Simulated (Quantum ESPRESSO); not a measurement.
**TiZn under changes of volume**

One of the cells (15.240 Å³/atom); the others are scaled copies at fixed shape and fractional positions:

```xyz
2
Lattice="3.1237 0.0000 0.0000 0.0000 3.1237 0.0000 0.0000 0.0000 3.1237" Properties=species:S:1:pos:R:3 pbc="T T T"
Zn    0.0000    0.0000    0.0000
Ti    1.5619    1.5619    1.5619
```

The cell comes from a database or a generator and needn't be the stable form of this composition.

- Program: Quantum ESPRESSO 7.5
- Functional: PBE
- Potentials or basis: SSSP 1.3 efficiency PBE
- Cutoff: 748 eV
- Density cutoff: 5987 eV
- k mesh: 9 × 9 × 9
- Occupations: fermi-dirac, width 0.05 eV
- Spin: no spin polarisation

```csv
volume (Å³/atom),energy over the lowest point (meV/atom),pressure (GPa)
14.326,39.97,11.2
14.631,21.72,7.9
14.936,?,?
15.240,2.29,2.4
15.545,0.00,0.0
15.850,1.98,-2.2
16.155,7.81,-4.1
```

What does the run at 14.936 Å³/atom give?

Energy over the lowest point 9.36 meV/atom; pressure 4.9 GPa.

Worked out: A Birch-Murnaghan fit of order 3 (a polynomial in V^(-2/3)) to the other rows has its minimum at 15.55 Å³/atom with B0 = V·E''(V) = 115 GPa and B' = 4.4. It gives 9.35 meV/atom at 14.936 Å³/atom, against the run's 9.36, and -dE/dV = 5.1 GPa, against 4.9.

Energies are extrapolated to zero smearing.

Cost: 7 timed runs behind this (PBE single point; inputs of 2 atoms) took 43 to 55 s of wall time each (median 47 s), on one thread of Arm Neoverse V1. Launch command: `OMP_NUM_THREADS=1 pw.x -in pw.in > pw.out`. The hosts were shared, so the times are rough.
